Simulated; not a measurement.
Geometry optimisation: input, command and trajectory.

```yaml
crystal:
  lattice:
    - [4.5120982198, 0.0, 0.0]
    - [-2.2560491099, 3.9075916827, 0.0]
    - [0.0, 0.0, 5.283001]
  atoms:
    - { symbol: Na, position: [0.33333333, 0.66666667, 0.720101] }
    - { symbol: Na, position: [0.66666667, 0.33333333, 0.279899] }
    - { symbol: Pd, position: [0.0, 0.0, 0.0] }
    - { symbol: C, position: [0.0, 0.0, 0.62008] }
    - { symbol: C, position: [0.0, 0.0, 0.37992] }
basis:
  ecutwfc: 420
kpoints:
  mp_grid: { grid: [6, 6, 4] }
hamiltonian:
  xc: pbe
  dispersion: d3bj
scf:
  occupations: { method: gaussian, width: 0.02 }
output:
  forces: true
  stress: true
  eigenvalues: true
relax:
  adjacent_minimum: "off"
  f_tol: 0.02
  max_steps: 70
  cell: { stress_tol: 0.1 }
```

```bash
dft run input.yaml --threads 2 --pin off --max-ram 5120MiB --backend cpu --events-out ev --progress --plain --runs-dir out
```

Method: DFT PBE+D3(BJ), scalar-relativistic, plane waves, PAW.

Of 6 frames 6 are shown, positions in Å and forces in eV/Å; the SCF threshold varies from step to step. Steps run on the plane waves of an earlier cell, with a Pulay correction in the pressure. The basis is chosen afresh for the last frame, the zero of the energies, and can be on the way; energy and pressure step there, also at an unchanged geometry. The mark taken_back stands on steps that the optimiser undid.

```xyz
5
Lattice="4.5121 0.0000 0.0000 -2.2560 3.9076 0.0000 0.0000 0.0000 5.2830" Properties=species:S:1:pos:R:3:forces:R:3 pbc="T T T" step=1 free_energy_over_end_meV_per_atom=6.82 pressure_GPa=-2.14
Na    0.0000    2.6051    3.8043    0.0000    0.0000   -0.0030
Na    2.2560    1.3025    1.4787    0.0000    0.0000    0.0030
Pd    0.0000    0.0000    0.0000    0.0000    0.0000    0.0000
C     0.0000    0.0000    3.2759    0.0000    0.0000   -0.0480
C     0.0000    0.0000    2.0071    0.0000    0.0000    0.0480
5
Lattice="4.4089 0.0000 0.0000 -2.2044 3.8182 0.0000 0.0000 0.0000 5.2553" Properties=species:S:1:pos:R:3:forces:R:3 pbc="T T T" step=2 free_energy_over_end_meV_per_atom=-0.41 pressure_GPa=-0.26
Na    0.0000    2.5455    3.7850    0.0000    0.0000   -0.0340
Na    2.2044    1.2727    1.4703    0.0000    0.0000    0.0340
Pd    0.0000    0.0000    0.0000    0.0000    0.0000    0.0000
C     0.0000    0.0000    3.2602    0.0000    0.0000   -0.0630
C     0.0000    0.0000    1.9951    0.0000    0.0000    0.0630
5
Lattice="4.3911 0.0000 0.0000 -2.1956 3.8028 0.0000 0.0000 0.0000 5.2522" Properties=species:S:1:pos:R:3:forces:R:3 pbc="T T T" step=3 free_energy_over_end_meV_per_atom=-0.65 pressure_GPa=0.05
Na    0.0000    2.5352    3.7511    0.0000    0.0000    0.0310
Na    2.1956    1.2676    1.5011    0.0000    0.0000   -0.0310
Pd    0.0000    0.0000    0.0000    0.0000    0.0000    0.0000
C     0.0000    0.0000    3.2580    0.0000    0.0000    0.0270
C     0.0000    0.0000    1.9942    0.0000    0.0000   -0.0270
5
Lattice="4.3969 0.0000 0.0000 -2.1984 3.8078 0.0000 0.0000 0.0000 5.2487" Properties=species:S:1:pos:R:3:forces:R:3 pbc="T T T" step=4 free_energy_over_end_meV_per_atom=-0.62 pressure_GPa=0.20 taken_back
Na    0.0000    2.5385    3.7639    0.0000    0.0000    0.0000
Na    2.1984    1.2693    1.4848    0.0000    0.0000    0.0000
Pd    0.0000    0.0000    0.0000    0.0000    0.0000    0.0000
C     0.0000    0.0000    3.2546    0.0000    0.0000    0.2570
C     0.0000    0.0000    1.9941    0.0000    0.0000   -0.2570
5
Lattice="4.3922 0.0000 0.0000 -2.1961 3.8038 0.0000 0.0000 0.0000 5.2528" Properties=species:S:1:pos:R:3:forces:R:3 pbc="T T T" step=5 free_energy_over_end_meV_per_atom=-0.71 pressure_GPa=0.02
Na    0.0000    2.5359    3.7590    0.0000    0.0000    0.0150
Na    2.1961    1.2679    1.4938    0.0000    0.0000   -0.0150
Pd    0.0000    0.0000    0.0000    0.0000    0.0000    0.0000
C     0.0000    0.0000    3.2585    0.0000    0.0000   -0.0030
C     0.0000    0.0000    1.9943    0.0000    0.0000    0.0030
5
Lattice="4.3922 0.0000 0.0000 -2.1961 3.8038 0.0000 0.0000 0.0000 5.2528" Properties=species:S:1:pos:R:3:forces:R:3 pbc="T T T" step=6 free_energy_over_end_meV_per_atom=0.00 pressure_GPa=-0.02
Na    0.0000    2.5359    3.7590    0.0000    0.0000    0.0150
Na    2.1961    1.2679    1.4938    0.0000    0.0000   -0.0150
Pd    0.0000    0.0000    0.0000    0.0000    0.0000    0.0000
C     0.0000    0.0000    3.2585    0.0000    0.0000   -0.0010
C     0.0000    0.0000    1.9943    0.0000    0.0000    0.0010
```

The run took 8.9 s on 2 threads of Arm Neoverse V2 (shared host), peak memory 0.39 GiB.